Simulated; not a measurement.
**Relaxing ZrGeSe**

Method: DFT PBEsol, scalar-relativistic, plane waves, PAW. Settings: 420 eV cutoff, 10×10×4 k-mesh, Gaussian smearing of 0.10 eV, no spin polarisation.

What was changed: relaxed at 1 GPa.

Command:

```bash
dft run input.yaml --threads 1 --pin off --max-ram 2560MiB --backend cpu --events-out ev --progress --plain --runs-dir out
```

Input:

```yaml
crystal:
  lattice:
    - [3.6685546121, 0.0, 0.0]
    - [0.0, 3.6685546121, 0.0]
    - [0.0, 0.0, 8.2413258141]
  atoms:
    - { symbol: Zr, position: [0.0, 0.5, 0.2630991691] }
    - { symbol: Zr, position: [0.5, 0.0, 0.7369008309] }
    - { symbol: Ge, position: [0.0, 0.0, 0.0] }
    - { symbol: Ge, position: [0.5, 0.5, 0.0] }
    - { symbol: Se, position: [0.0, 0.5, 0.6199509358] }
    - { symbol: Se, position: [0.5, 0.0, 0.3800490642] }
basis:
  ecutwfc: 420
kpoints:
  mp_grid: { grid: [10, 10, 4] }
hamiltonian:
  xc: pbesol
scf:
  occupations: { method: gaussian, width: 0.1 }
output:
  forces: true
  stress: true
  eigenvalues: true
relax:
  adjacent_minimum: "off"
  f_tol: 0.008
  max_steps: 50
  cell: { stress_tol: 0.08, p_target: 1.0 }
```

F is the free energy. Steps run on the plane waves of an earlier cell, but the last one, and at times one on the way, on a freshly chosen basis, so a repeated geometry can differ a little in energy. The relaxation lowers the enthalpy F + PV at the target pressure, so F itself can rise.

Steps:

| step | F − F(1) (eV) | largest force component (eV/Å) | V (Å³/atom) | P (GPa) |
| --- | --- | --- | --- | --- |
| 1 | 0.0000 | 0.022 | 18.486 | 1.20 |
| 2 | -0.0017 | 0.050 | 18.546 | 0.72 |
| 3 | -0.0015 | 0.010 | 18.521 | 0.94 |
| 4 | -0.0011 | 0.007 | 18.511 | 1.01 |
| 5 | -0.0011 | 0.007 | 18.511 | 1.01 |

Relaxed structure:

```
CELL_PARAMETERS angstrom
3.67132 0.00000 0.00000
0.00000 3.67132 0.00000
0.00000 0.00000 8.24003
ATOMIC_POSITIONS crystal
Zr 0.00000 0.50000 0.26334
Zr 0.50000 0.00000 0.73666
Ge 0.00000 0.00000 0.00000
Ge 0.50000 0.50000 0.00000
Se 0.00000 0.50000 0.61959
Se 0.50000 0.00000 0.38041
```

It takes space group P4/nmm (No. 129, tetragonal). Conventional cell: a = 3.671 Å, b = 3.671 Å, c = 8.240 Å, α = 90.00°, β = 90.00°, γ = 90.00°. Zr (site symmetry 4mm) is surrounded by 5 Se at 2.77 to 2.94 Å and 4 Ge at 2.84 Å. Ge (site symmetry -4m2) has 4 Ge at 2.60 Å and 4 Zr at 2.84 Å as nearest neighbours. Se (site symmetry 4mm) has 5 Zr at 2.77 to 2.94 Å as nearest neighbours.

The run converged. It took 2.3 min on 1 thread of Arm Neoverse V1 (shared host), peak memory 0.57 GiB.